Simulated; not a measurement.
# Calculated with an electronic-structure code: NaNiO2, settings compared

Input:

```yaml
crystal:
  lattice:
    - [0.0, 2.870534, 0.0]
    - [2.674816, -1.435267, 0.0]
    - [-0.709945, 1.435267, -5.255285]
  atoms:
    - { symbol: O, position: [0.278, 0.761, 0.205] }
    - { symbol: O, position: [0.722, 0.239, 0.795] }
    - { symbol: Ni, position: [0.0, 0.0, 0.0] }
    - { symbol: Na, position: [0.5, 0.5, 0.5] }
  symmetry: { tolerance: 0.0003 }
kpoints:
  mp_grid: { grid: [7, 7, 7], shift: [0, 0, 0] }
magnetization:
  spin_polarized: false
scf:
  occupations: { method: fermi_dirac }
hamiltonian:
  pseudopotentials: { kind: paw }
  xc: pbe
basis:
  ecutwfc: 420
output:
  forces: true
  stress: true
  eigenvalues: true
```

Run with:

```bash
dft run input.yaml --threads 1 --pin off --max-ram 2560MiB --backend cpu --events-out ev --progress --plain --runs-dir out
```

Origin of the cell: a database entry, scaled a little.

The smearing width isn't typed, so it takes its default of 0.1 eV.

Output of this run (shortened):

```
Pseudopotentials: kind: paw
Pseudopotential: O, paw, valence charge 6, recommended cutoff 420 eV (normal), O.paw
Pseudopotential: Ni, paw, valence charge 18, recommended cutoff 420 eV (normal), Ni.paw
Pseudopotential: Na, paw, valence charge 9, recommended cutoff 420 eV (normal), Na.paw
Functional definition: PBE
  exchange = pbe_x(kappa = kappa, mu = beta*pi^2/3)
  correlation = pbe_c(beta = beta)
Crystal: 4 atoms, lattice volume = 40.351 Å³
Basis set: ecut = 420 eV, 779 PW (Γ), exchange–correlation on 40×48×80 points (8 copies of the dense FFT grid, shifted against one another)
Bands: 24, of which v1, the nominal top of the filled ones, is band 20 counted from 1 (19 counted from 0)
Symmetry: 4 space group operations
Space group: C2/m (ITA 12), of the structure as read, at distance tolerance 1.0e-3 Å
[… 7 lines left out …]
Initial density: superposition of atomic densities (neutral atoms: chi_scale 0, normalization atom), corrected by the library's trained network
Functional: x = pbe(κ = 0.804, μ = 0.219515), c = pbe(β = 0.066725)
SCF iter   1: F=—  HF=-8460.341717 eV  Δρ=1.59e-2  dr2=3.41e-2
SCF iter   2: F=—  HF=-8460.344184 eV  Δρ=1.77e-2  dr2=2.47e-2
SCF iter   3: F=—  HF=-8460.335519 eV  Δρ=2.49e-3  dr2=1.58e-3
SCF iter   4: F=—  HF=-8460.335407 eV  Δρ=1.23e-3  dr2=5.20e-4
SCF iter   5: F=—  HF=-8460.335443 eV  Δρ=1.42e-3  dr2=5.34e-4
SCF iter   6: F=—  HF=-8460.335376 eV  Δρ=2.76e-4  dr2=1.75e-5
SCF iter   7: F=—  HF=-8460.335369 eV  Δρ=6.12e-5  dr2=6.52e-7
SCF iter   8: F=-8460.335369 eV  HF=-8460.335369 eV  Δρ=1.38e-5  dr2=2.54e-8
SCF 1 converged in 8 iterations: F = -8460.335369 eV  dr2 = 2.54e-8
SCF converged after 8 iterations
Free energy (F): -8460.335369 eV
Harris-Foulkes:  -8460.335369 eV  (|F-HF|=2.16e-8)
Internal energy: -8460.207507 eV  (E = F + TS)
E sigma→0 (E₀):  -8460.271438 eV
Entropy (-TS):   -0.127863 eV (-31.966 meV/atom)
Fermi energy:    9.707826 eV
--- Per-component energies (eV) ---
  E_band       = -590.880592
  E_kinetic    = 746.560214
  E_local      = -6224.118040  (includes V_loc(G=0)·N_el)
  E_nonlocal   = 846.589050
  E_hartree    = 2507.605891
  E_xc         = -270.314850
  E_vxc        = -346.372271  (∫ρ·V_xc dr)
  E_paw        = -2204.937883  (= ΣΔE_a)
  E_vpaw       = -628.760095  (= ΣTr[D̂ρ^β])
  E_aug_tail   = 0.005233  (compensation charges beyond the density's cutoff)
  E_ewald      = -3861.597121
  E_smearing   = -0.127863  (= −TS)
  Σ components = -8460.335369   (vs F -8460.335369, Δ=0.00e0)
--- Forces (eV/Å), atoms counted from 1 ---
  atom   1  O      0.254033     0.000000     1.017261
  atom   2  O     -0.254033     0.000000    -1.017261
  atom   3  Ni     0.000000     0.000000     0.000000
  atom   4  Na     0.000000     0.000000     0.000000
  max |Σ_I F_I| component: 0.00e0 eV/Å
--- Stress (GPa, compression-positive) ---
        0.298540       0.000000      -1.363028
        0.000000      -1.650208       0.000000
       -1.363020       0.000000      -4.107733
  P = ⅓ Tr σ = -1.8198 GPa (-18.198 kbar)
```

The same input was run again with these changes:

1. `basis.xc_grid` default → 1; `scf.n_extra_bands` default → 16; `scf.mixing.algorithm` default → broyden; `scf.mixing.beta` default → 0.1; `scf.mixing.ndim` default → 16
2. `scf.convergence.dr2_threshold` default → 1.0e-05
3. `scf.occupations.method` fermi_dirac → tetrahedron
4. `scf.max_iter` default → many

| run | end | SCF iterations | P (GPa) | max force component (eV/Å) | moment (μB) | ΔE(σ→0) (meV/atom) |
| --- | --- | --- | --- | --- | --- | --- |
| base | converged | 8 | -1.82 | 1.017 | – | 0 |
| 1 | converged | 14 | -1.82 | 1.017 | – | -0.01 |
| 2 | converged | 7 | -1.82 | 1.017 | – | 0.00 |
| 3 | converged | 11 | -2.03 | 1.057 | – | 2.84 |
| 4 | input refused | 0 | – | – | – | – |

Energies are compared only where functional, datasets, charge and starting cell are the same.

Caveats of the base run: no spin polarisation, so a magnetic state may lie lower; the k mesh is coarse if the cell is a metal.

Run 2: the SCF threshold is loose for forces.
Run 3: forces and stress under tetrahedra may miss the slope of the energy.

The base run took 4.9 s on 1 thread of Arm Neoverse V2, on a shared host, peak memory 0.36 GiB, from the program's own first density.
